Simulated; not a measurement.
Here is a calculation.

The input input.yaml:

```yaml
crystal:
  lattice:
    - [2.4715642062, 0.0, 0.0]
    - [-1.2357821031, 2.1404373897, 0.0]
    - [0.0, 0.0, 4.0999737]
  atoms:
    - { symbol: Cu, position: [0.0, 0.0, 0.5], spin: 0.6 }
    - { symbol: Ni, position: [0.6666666667, 0.3333333333, 0.0], spin: 1.0 }
kpoints:
  mp_grid: { grid: [12, 12, 7] }
  band_path:
    path:
      - [0.0, 0.0, 0.0]
      - [0.5, 0.0, 0.0]
      - [0.3333333333, 0.3333333333, 0.0]
      - [0.0, 0.0, 0.0]
      - [0.0, 0.0, 0.5]
      - [0.5, 0.0, 0.5]
      - [0.3333333333, 0.3333333333, 0.5]
      - [0.0, 0.0, 0.5]
    npoints: 12
scf:
  occupations: { method: fermi_dirac, width: 0.05 }
hamiltonian:
  xc: pbesol
  pseudopotentials: { kind: all_electron, lapw: { basis_error: 0.001 } }
magnetization:
  spin_polarized: true
output:
  forces: true
  stress: true
  eigenvalues: true
```

Potentials or basis: all-electron LAPW, scalar-relativistic.

Run with:

```console
$ dft run input.yaml --threads 2 --pin off --max-ram 6144MiB --backend cpu --events-out ev --progress --plain --runs-dir out
```

(1) Estimate the band gap along the path.

(2) What does it give for the net moment?

(3) Estimate the absolute moment.

(4) Predict the pressure.

## Answers

(1) none (metal or under the smearing width).

(2) 0.00 μB per cell.

(3) 0.00 μB per cell.

(4) -1.3 GPa.

Caveat: the starting moments weren't kept.

The PBEsol band structure behind this (2 atoms in its input) took 2.1 min on 2 threads of Intel Xeon at 2.5 GHz (Skylake/Cascade Lake), with a peak memory of 0.56 GiB. The host was shared with other jobs. The program was a development build.
